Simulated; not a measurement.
# Al on a Si site in Si

Theory: DFT LDA, scalar-relativistic, plane waves, PAW. Run with 420 eV cutoff, 3×3×3 k-mesh, Gaussian smearing of 0.02 eV, collinear spin in charge 0 alone.

Host crystal, relaxed:

```yaml
crystal:
  lattice:
    - [0.00000, 2.70097, 2.70097]
    - [2.70097, 0.00000, 2.70097]
    - [2.70097, 2.70097, 0.00000]
  atoms:
    - { symbol: Si, position: [0.75000, 0.75000, 0.75000] }
    - { symbol: Si, position: [0.50000, 0.50000, 0.50000] }
```

Supercell of 32 atoms, rows in host cell vectors: 1 1 -3; -3 1 1; 1 1 1. Atoms relax at the host's cell from a start displaced at random by 0.06 Å near the defect, so other minima may exist. The cell is small, so energies carry finite-size errors of tenths of an eV. The host's Kohn–Sham gap is 0.44 eV.

Starting moments were lost in some runs.

Defect: Al on a Si site, charge 0.

Command:

```bash
dft run input.yaml --threads 4 --pin off --max-ram 8192MiB --backend cpu --events-out ev --progress --plain --runs-dir out
```

The input:

```yaml
crystal:
  lattice:
    - [-5.401942276, -5.401942276, 5.401942276]
    - [5.401942276, -5.401942276, -5.401942276]
    - [5.401942276, 5.401942276, 5.401942276]
  atoms:
    - { symbol: Al, position: [0.2642033645, 0.7628349664, 0.7635413099], spin: 0.2 }
    - { symbol: Si, position: [0.0, 0.75, 0.0] }
    - { symbol: Si, position: [0.5, 0.5, 0.75] }
    - { symbol: Si, position: [0.25, 0.5, 0.0] }
    - { symbol: Si, position: [0.0, 0.5, 0.25] }
    - { symbol: Si, position: [0.75, 0.75, 0.25] }
    - { symbol: Si, position: [0.5, 0.75, 0.5] }
    - { symbol: Si, position: [0.0, 0.0, 0.75] }
    - { symbol: Si, position: [0.75, 0.25, 0.75] }
    - { symbol: Si, position: [0.5, 0.25, 0.0] }
    - { symbol: Si, position: [0.25, 0.25, 0.25] }
    - { symbol: Si, position: [0.0, 0.25, 0.5] }
    - { symbol: Si, position: [0.75, 0.5, 0.5] }
    - { symbol: Si, position: [0.75, 0.0, 0.0] }
    - { symbol: Si, position: [0.5, 0.0, 0.25] }
    - { symbol: Si, position: [0.25, 0.0, 0.5] }
    - { symbol: Si, position: [0.2461860706, 0.7506961649, 0.4955468528], spin: 0.2 }
    - { symbol: Si, position: [-0.0127057865, 0.7363722435, 0.7320317019], spin: 0.2 }
    - { symbol: Si, position: [0.5, 0.5, 0.5] }
    - { symbol: Si, position: [0.25513074, 0.5064110924, 0.7539731561], spin: 0.2 }
    - { symbol: Si, position: [0.0, 0.5, 0.0] }
    - { symbol: Si, position: [0.75, 0.75, 0.0] }
    - { symbol: Si, position: [0.5, 0.75, 0.25] }
    - { symbol: Si, position: [0.0, 0.0, 0.5] }
    - { symbol: Si, position: [0.75, 0.25, 0.5] }
    - { symbol: Si, position: [0.5, 0.25, 0.75] }
    - { symbol: Si, position: [0.25, 0.25, 0.0] }
    - { symbol: Si, position: [0.0, 0.25, 0.25] }
    - { symbol: Si, position: [0.75, 0.5, 0.25] }
    - { symbol: Si, position: [0.75, 0.0, 0.75] }
    - { symbol: Si, position: [0.5059438616, 0.01926886, 0.0185726331], spin: 0.2 }
    - { symbol: Si, position: [0.25, 0.0, 0.25] }
  host:
    lattice:
      - [0.0, 2.700971138, 2.700971138]
      - [2.700971138, 0.0, 2.700971138]
      - [2.700971138, 2.700971138, 0.0]
    atoms:
      - { symbol: Si, position: [0.75, 0.75, 0.75] }
      - { symbol: Si, position: [0.5, 0.5, 0.5] }
basis:
  ecutwfc: 420
  xc_grid: 2
kpoints:
  mp_grid: { grid: [3, 3, 3], shift: [0.0, 0.0, 0.0] }
hamiltonian:
  xc: lda
scf:
  occupations: { method: gaussian, width: 0.02 }
output:
  forces: true
  stress: false
  eigenvalues: true
  populations: true
  charged_corrections:
    defect_position: [0.25, 0.75, 0.75]
    epsilon: [[13.2637, 0.0, 0.0], [0.0, 13.2637, 0.0], [0.0, 0.0, 13.2637]]
magnetization:
  spin_polarized: true
relax:
  adjacent_minimum: "off"
  f_tol: 0.025
  max_steps: 45
```

From the output:

```
Warning: RAYON_NUM_THREADS=4 ignored (pool sized by the plan → 4); use --threads N
Crystal: 32 atoms, lattice volume = 630.536 Å³
Basis set: ecut = 420 eV, 12215 PW (Γ), exchange–correlation on 128×128×128 points (8 copies of the dense FFT grid, shifted against one another)
Bands: 96, of which v1, the nominal top of the filled ones, is band 64 counted from 1 (63 counted from 0)
Symmetry: 1 space group operations
Space group: P1 (ITA 1), of the structure as read, at distance tolerance 8.6e-5 Å
k-points: 14 of 27 (time reversal used)
relax step   1: F+E_penalty+E_count = -19379.78977066 eV  Δ(F+E_penalty+E_count) = +0.000e0 eV  max|allowed force component| = 1.563e0 eV/Å  Δτ_max = 0.0000 Å
relax step   2: F+E_penalty+E_count = -19380.08035514 eV  Δ(F+E_penalty+E_count) = -2.906e-1 eV  max|allowed force component| = 4.631e-1 eV/Å  Δτ_max = 0.1026 Å
relax step   3: F+E_penalty+E_count = -19380.11778751 eV  Δ(F+E_penalty+E_count) = -3.743e-2 eV  max|allowed force component| = 1.871e-2 eV/Å  Δτ_max = 0.0528 Å
relax step   4: F+E_penalty+E_count = -19380.11778760 eV  Δ(F+E_penalty+E_count) = -8.946e-8 eV  max|allowed force component| = 1.871e-2 eV/Å  Δτ_max = 0.0000 Å
SCF converged after 3 iterations
Free energy (F): -19380.117788 eV
E sigma→0 (E₀):  -19380.116500 eV
Fermi energy:    6.187978 eV
```

The relaxation gained 0.33 eV in 4 steps. It took 4.9 min on 4 threads of Intel(R) Xeon(R) Processor @ 2.10GHz (Emerald Rapids), on a shared host, peak memory 2.2 GiB.